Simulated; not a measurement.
# Nb₃B₄: competing structures

Theory: DFT PBE, scalar-relativistic, plane waves, PAW. All cells share a 420 eV cutoff and Γ-centred k meshes spaced at most about 0.3 Å⁻¹ (about 0.25 or finer for metals, 2π included). Spin is collinear in cells that carry moments; the others ran without spin or lost their moments.

Formation energies are uncorrected and refer to the elements' standard structures at the same level.

These are static total energies at zero pressure. Larger cells and other orderings weren't all tried, so the list isn't exhaustive. Another magnetic order may lie lower.

Invented guesses and database cells were relaxed alike, and ends that match in structure, energy and magnetic state were merged. ΔE counts from the first row. Coordination counts B atoms around Nb (those within 1.25 times the shortest such distance or 1.15 times the sum of covalent radii, 1.27 where that leaves under three; a slash parts the counts of unlike sites). The ends were matched against large subsets of the Crystallography Open Database and the Materials Project, so a missing match doesn't prove that a structure is unreported.

| # | reached from | type and space group | atoms | Å³/atom | coordination | ΔE (meV/atom) | gap on mesh (eV) | moments | in databases |
| --- | --- | --- | --- | --- | --- | --- | --- | --- | --- |
| 1 | a cell as deposited in COD | Immm (No. 71) | 7 | 10.5 | Nb 7/12 | 0 | 0.00 | none | COD |
| 2 | Ge3As4 type (P-43m) | P-43m (No. 215) | 7 | 12.2 | Nb 4 | 1159 | 0.00 | none | no match |
| 3 | random cell | Pm-3m (No. 221) | 7 | 12.8 | Nb 4 | 1572 | 0.00 | none | no match |
| 4 | random cell | P6/mmm (No. 191) | 7 | 13.5 | Nb 2/12 | 1883 | 0.00 | none | no match |
| 5 | random cell | P4/mmm (No. 123) | 7 | 18.4 | Nb 4 | 2349 | 0.00 | none | no match |
| 6 | random cell | P6/mmm (No. 191) | 7 | 25.1 | Nb 2/3 | 3376 | 0.00 | parallel, 0.4 μB | no match |

The lowest: Space group Immm (No. 71), orthorhombic, a = 3.148 Å, b = 3.309 Å, c = 14.124 Å. Around Nb on a site of symmetry mm2 lie 6 B at 2.38–2.40 Å, 1 B at 2.58 Å and 6 Nb at 2.93–3.05 Å; Nb on a site of symmetry mmm has 12 B at 2.46–2.49 Å; around B on its first site lie 3 B at 1.82–1.84 Å and 6 Nb at 2.38–2.46 Å; B on its second site has 2 B at 1.84 Å and 7 Nb at 2.40–2.58 Å. Its energy over the elements is −0.80 eV/atom. It is a structure that the Crystallography Open Database (COD) lists.

```cif
data_structure
_symmetry_space_group_name_H-M 'Immm'
_symmetry_Int_Tables_number 71
_cell_length_a 3.1485
_cell_length_b 3.3093
_cell_length_c 14.1244
_cell_angle_alpha 90.000
_cell_angle_beta 90.000
_cell_angle_gamma 90.000
_cell_volume 147.16
loop_
_atom_site_label
_atom_site_type_symbol
_atom_site_symmetry_multiplicity
_atom_site_Wyckoff_symbol
_atom_site_fract_x
_atom_site_fract_y
_atom_site_fract_z
_atom_site_occupancy
Nb1 Nb 4 i 0.00000 0.00000 0.81506 1
Nb2 Nb 2 b 0.50000 0.00000 0.00000 1
B1 B 4 j 0.50000 0.00000 0.56427 1
B2 B 4 i 0.00000 0.00000 0.63218 1
```

The second: Space group P-43m (No. 215), cubic, a = 4.402 Å. Nb has 4 B at 2.33 Å; B is surrounded by 3 B at 1.73 Å and 3 Nb at 2.33 Å. Counting B atoms around Nb, the first has Nb 7/12 and the second has Nb 4. The first holds B–B chains (shortest 1.82 Å); the second holds B–B units of three or more atoms (shortest 1.73 Å). Cells relaxed within their symmetry can be saddle points. Some candidate types were left out of the draw beforehand, so a known form may be missing.
